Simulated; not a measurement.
# AlGaN₂: pressure coefficient of the gap from its deformation potential

Theory: DFT LDA, scalar-relativistic, plane waves, PAW. Cutoff 420 eV, mesh 12×12×6 in the first runs.

The relaxed cell is P3m1 with a = 3.119 Å, c = 5.052 Å. An equation of state gives B0 = 206.9 GPa at V0 = 10.644 Å³/atom, and gaps on the k mesh of 3.312 eV at 10.324 Å³/atom, 3.087 eV at 10.644 Å³/atom, 2.867 eV at 10.963 Å³/atom.

Problem. Predict dE_g/dP at zero pressure, and compare with cells relaxed under pressure.

Solution. A parabola in ln V through the three points has the slope a = dE_g/d ln V = -7.41 eV at V0. Since dP = −B d ln V, dE_g/dP = −a/B = 35.8 meV/GPa. Separate runs under pressure gave gaps (over the zone) of 2.974 eV at -3.05 GPa, 3.087 eV at 0.00 GPa, 3.191 eV at 3.01 GPa, a slope of 35.8 meV/GPa at zero. The two routes agree within 0.1 meV/GPa. Compression widens this gap. Pressure coefficients of semilocal functionals are as a rule better than their gaps.

The gap of AlGaN₂ opens under compression because its band edges respond unequally to shorter bonds. The conduction-band minimum, probably at Γ as in the parent nitrides, is an antibonding mixture of cation s and N s states and rises steeply, while the mainly N 2p valence-band top shifts less. The gap is almost linear in ln V but slightly sublinear in pressure, rising less from 0.00 to 3.01 GPa than it falls on going to -3.05 GPa. This suggests that the curvature comes mostly from the lattice stiffening, so that each further GPa produces less strain, and not from a changing deformation potential.

The agreement of the two routes shows that the elastic and electronic parts are consistent, but it is no independent test of the functional. The gap of 3.087 eV itself is well below what is known for AlGaN of this composition, as expected when Kohn–Sham eigenvalues lack the derivative discontinuity. The coefficient belongs to the ordered cell, and its transfer to a random alloy remains untested.

Cost: 20 of the runs behind this (inputs of 4 atoms) needed 5 to 65 s of wall time each (median 18 s), on one thread of AMD EPYC (Zen 3) or Intel Xeon 6975P-C (Granite Rapids). For example: LDA cell relaxation, 27 s; LDA fixed-volume relaxation (7 runs), 46 to 65 s each. Launch command of the longest: `dft run input.yaml --threads 1 --pin off --max-ram 2560MiB --backend cpu --events-out ev --progress --plain --runs-dir out`. The times give a sense of scale, and aren't a controlled comparison. The hosts were shared, so the times are rough. The program was a development build.
